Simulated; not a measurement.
## Random displacements in ZnO

Theory: DFT PBEsol, scalar-relativistic, plane waves, PAW. Settings: plane waves to 420 eV, k-mesh 6×6×8 (Γ-centred), Gaussian smearing 0.05 eV. No spin polarisation. Energies are free energies at this smearing, counted from the undisturbed cell; pressure is positive in compression.

Reference structure (relaxed at this level; this form isn't the usual structure):

```yaml
crystal:
  lattice:
    - [5.51349, 0.00000, 0.00000]
    - [0.00000, 5.51349, 0.00000]
    - [0.00000, 0.00000, 3.24250]
  atoms:
    - { symbol: Zn, position: [0.18208, 0.18208, 0.50000] }
    - { symbol: Zn, position: [0.81792, 0.81792, 0.50000] }
    - { symbol: Zn, position: [0.68208, 0.31792, 0.00000] }
    - { symbol: Zn, position: [0.31792, 0.68208, 0.00000] }
    - { symbol: O, position: [0.81797, 0.18203, 0.50000] }
    - { symbol: O, position: [0.18203, 0.81797, 0.50000] }
    - { symbol: O, position: [0.68203, 0.68203, 0.00000] }
    - { symbol: O, position: [0.31797, 0.31797, 0.00000] }
```

After a displacement of all atoms with no net shift and a strain of the cell, the run gives ΔE = 955.5 meV/atom; stress (xx, yy, zz, yz, xz, xy; compression positive) (26.47, 116.65, 8.46, 10.00, 3.26, 6.29) GPa; gap on the mesh 0.37 eV.

| atom | Fx (eV/Å) | Fy | Fz |
| --- | --- | --- | --- |
| Zn1 | 2.442 | 16.674 | -0.556 |
| Zn2 | -4.652 | -16.085 | -0.001 |
| Zn3 | 1.103 | -1.779 | -0.136 |
| Zn4 | 1.602 | -0.832 | -0.693 |
| O5 | -3.334 | 17.139 | -0.110 |
| O6 | 2.520 | -16.615 | -1.003 |
| O7 | -0.382 | 1.507 | 0.271 |
| O8 | 0.701 | -0.009 | 2.228 |

Task: Which displacements (Å, in the unstrained cell) and strain were applied?

Result:
```csv
atom,ux,uy,uz
Zn1,0.05,-0.21,0.09
Zn2,0.13,0.09,0.07
Zn3,-0.11,0.00,-0.22
Zn4,-0.25,0.12,0.14
O5,0.19,-0.18,0.02
O6,-0.04,0.08,0.02
O7,0.08,0.02,0.12
O8,-0.05,0.07,-0.23
```
Strain (Voigt, engineering shear): (-0.0104, -0.1373, 0.0372, 0.0544, -0.0134, -0.0316).

Cost: 1 run of about 1.1 core-minutes, on Intel Xeon Processor @ 2.70GHz (shared hosts).